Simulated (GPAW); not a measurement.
Set up this calculation in GPAW 26.7.0, as an ASE script.

```yaml
Task: band structure
Functional: PBE
Potentials_or_basis: SG15 ONCV 1.2
Cutoff: 1100 eV
Basis: pw
k_mesh: 10 × 10 × 10
Occupations: fermi-dirac, width 0.05 eV
Spin: no spin polarisation
Maxiter: 150
Band_path: GXWKGLUWLK,UX
Band_points: 60
```

The structure of SiC (Moissanite 3C) lies in POSCAR:

```
SiC
1.0
    0.0000000000      2.1790000000      2.1790000000
    2.1790000000      0.0000000000      2.1790000000
    2.1790000000      2.1790000000      0.0000000000
Si C
1 1
Direct
    0.0000000000      0.0000000000      0.0000000000
    0.7500000000      0.7500000000      0.7500000000
```

These files were run (other wordings do the same):

run.py

```python
from ase.dft.bandgap import bandgap
from ase.io import read, write
from ase.units import GPa
from gpaw import GPAW, PW, setup_paths

setup_paths.insert(0, '.')

atoms = read('POSCAR')

calc = GPAW(mode=PW(1100),
            xc='PBE',
            kpts={'size': (10, 10, 10), 'gamma': True},
            occupations={'name': 'fermi-dirac', 'width': 0.05},
            setups='sg15',
            nbands=-7,
            convergence={'density': 1e-05, 'energy': 1e-05},
            maxiter=150,
            txt='gpaw.txt')
atoms.calc = calc
energy = atoms.get_potential_energy()
forces = atoms.get_forces()
stress = atoms.get_stress()
calc.write('gs.gpw')
write('result.traj', atoms)
print(f'Energy: {energy:.6f} eV')
print('Forces (eV/A):')
print(forces.round(4))
print('Stress (GPa):', (stress / GPa).round(3))
print('Fermi level:', round(calc.get_fermi_level(), 4), 'eV')
print(f'Gap: {bandgap(calc)[0]:.4f} eV, direct: {bandgap(calc, direct=True)[0]:.4f} eV')

path = atoms.cell.bandpath('GXWKGLUWLK,UX', npoints=60, eps=1e-4)
bs_calc = calc.fixed_density(kpts=path, symmetry='off', nbands=-15,
                             convergence={'bands': 'CBM+6.0', 'eigenstates': 1e-6}, txt='bands.txt')
bs = bs_calc.band_structure()
bs.write('bs.json')
print(f'Gap on the path: {bandgap(bs_calc)[0]:.4f} eV')
```

Potentials or basis: SG15 ONCV 1.2, pw.

The run is started by

```console
$ OMP_NUM_THREADS=1 python run.py
```

Results of the run:

```
Pressure                : 3.5 GPa
Band gap on the k mesh  : 1.38 eV, indirect (least direct gap 4.53 eV)
Band gap along the path : 1.38 eV, indirect (least direct gap 4.53 eV)
```

Wall time 29 s on 1 thread of Arm Neoverse V2, on a shared host, peak memory 0.23 GiB.
